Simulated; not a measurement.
**Ni3Se2: single point with PBE**

The system is Ni3Se2.

```
Se Ni
1.0
     3.01509    1.74076    2.42004
    -3.01509    1.74076    2.42004
     0.00000   -3.48153    2.42004
Se Ni
2 3
Direct
  0.75000 0.75000 0.75000
  0.25000 0.25000 0.25000
  0.25000 0.75000 0.50000
  0.75000 0.50000 0.25000
  0.50000 0.25000 0.75000
```

| Item | Value |
| --- | --- |
| Program | unnamed code |
| Task | single point |
| Functional | PBE |
| Potentials or basis | built-in PAW |
| Cutoff | 420 eV (not typed: the program's choice for these potentials) |
| k mesh | 6 × 6 × 6 |
| Occupations | fermi-dirac, width 0.05 eV |
| Spin | no spin polarisation |

```yaml
Pressure: 1.7 GPa
Largest_force: 0.496 eV/Å
Band_gap_on_the_k_mesh: none (metal or under the smearing width)
```

Forces on the atoms (eV/Å):
```
Se   0.000  0.000  0.496
Se   0.000  0.000 -0.496
Ni  -0.099  0.000  0.000
Ni   0.050  0.086  0.000
Ni   0.050 -0.086  0.000
```

Stress tensor (GPa, compression positive):
```
1.18 0.00 0.00
0.00 1.18 0.00
0.00 0.00 2.87
```

Levels at points of the mesh, in eV from the Fermi level:
| k point | band 39 | band 40 | band 41 | band 42 | band 43 | band 44 | band 45 | band 46 | band 47 | band 48 |
| --- | --- | --- | --- | --- | --- | --- | --- | --- | --- | --- |
| (0.00, 0.00, 0.00) | -1.11 | -0.96 | -0.96 | -0.59 | 1.30 | 1.30 | 1.65 | 1.67 | 1.91 | 1.91 |
| (0.00, 0.00, -0.50) | -1.16 | -1.08 | -0.92 | -0.84 | -0.15 | 0.71 | 0.77 | 3.58 | 3.64 | 5.57 |
| (0.00, -0.50, -0.50) | -1.33 | -1.25 | -1.16 | -0.53 | -0.35 | 0.49 | 1.06 | 2.89 | 2.93 | 4.83 |
| (-0.50, -0.50, -0.50) | -1.28 | -1.28 | -1.10 | -0.76 | -0.76 | -0.60 | -0.41 | 7.07 | 7.07 | 7.45 |

Run time: 7.3 s on 2 threads of Arm Neoverse V2, on a shared host, peak memory 0.39 GiB.

Caveat: the cell's inner coordinates are idealised or old, which leaves forces on the atoms; the run has no spin polarisation. Spin polarisation is off, so any magnetic state and its effect on volume and gap are missing.
